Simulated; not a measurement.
The cell is Ca4Sb2O (started from an entry of an open crystallographic database); cell and atoms were relaxed with r2SCAN. Space group I4/mmm (No. 139), tetragonal; conventional cell a = 4.685 Å, c = 16.291 Å, 25.54 Å³ an atom. Around Ca lie 2 O at 2.34 Å and 4 Sb at 3.26 Å; around Ca lie 1 O at 2.69 Å and 5 Sb at 3.19–3.34 Å; around Sb lie 9 Ca at 3.19–3.34 Å; around O lie 6 Ca at 2.34–2.69 Å.

```cif
data_structure
_symmetry_space_group_name_H-M 'I4/mmm'
_symmetry_Int_Tables_number 139
_cell_length_a 4.6846
_cell_length_b 4.6846
_cell_length_c 16.2906
_cell_angle_alpha 90.000
_cell_angle_beta 90.000
_cell_angle_gamma 90.000
_cell_volume 357.50
loop_
_atom_site_label
_atom_site_type_symbol
_atom_site_symmetry_multiplicity
_atom_site_Wyckoff_symbol
_atom_site_fract_x
_atom_site_fract_y
_atom_site_fract_z
_atom_site_occupancy
Ca1 Ca 4 c 0.00000 0.50000 0.00000 1
Ca2 Ca 4 e 0.00000 0.00000 0.33484 1
Sb1 Sb 4 e 0.00000 0.00000 0.13915 1
O1 O 2 b 0.50000 0.50000 0.00000 1
```

The questions ask for values computed with an electronic-structure code on this geometry. No spin polarisation and no zero-point or thermal motion.

Given (8×8×8 mesh): With PBE the valence top lies at Γ and the conduction bottom at M, 0.91 eV higher; the smallest vertical gap, at Γ–M (0.60 of the way from Γ), is 1.17 eV.

Problem. Estimate the gap with r2SCAN on 8×8×8.

Solution. The r2SCAN gap is indirect, 1.27 eV (Γ to M), below the direct gap of 1.54 eV at Γ–M (0.60 of the way from Γ). The gap differs by +0.36 eV from PBE's.

Problem. Estimate the gap with HSE06 on 4×4×4.

Solution. With HSE06 the valence top lies at Γ and the conduction bottom at M, 1.57 eV higher; the smallest vertical gap, at Γ–M (0.50 of the way from Γ), is 1.87 eV. The gap differs by +0.66 eV from PBE's.

Problem. What does PBE0 give for the gap (4×4×4 mesh)?

Solution. The PBE0 gap is indirect, 2.21 eV (Γ to M), below the direct gap of 2.52 eV at Γ–M (0.50 of the way from Γ). The gap differs by +1.30 eV from PBE's.

Problem. What are ε∞ and the Born charges with r2SCAN?

Solution. The electronic dielectric tensor ε∞ is 7.89 along x and y, 7.32 along z. Born charges, averaged over directions: Ca +2.23 to +2.36, Sb -3.00, O -3.17 e. The program notes that the ground state's band table doesn't vouch for all the bands that the response reads.

No spin-orbit coupling is included; it can move band edges with weight on the heavy atoms by tenths of an eV.

Time and hardware: 7 timed runs behind this (inputs of 7 atoms) took 17 s to 6.2 min of wall time each (median 77 s), on 2 threads of AMD EPYC 7R13 (Zen 3), plus one NVIDIA H100 GPU for 3 of the runs. Among them: PBE band structure, 17 s on 2 threads; r2SCAN single point, 24 s on 2 threads; PBE relaxation, 39 s on 2 threads; r2SCAN relaxation, 77 s on 2 threads; HSE06 single point, 78 s on one NVIDIA H100 GPU, with 2 threads; PBE0 single point, 83 s on one NVIDIA H100 GPU, with 2 threads. Each time covers all that its run computed. The hosts were shared, and the program was a development build.
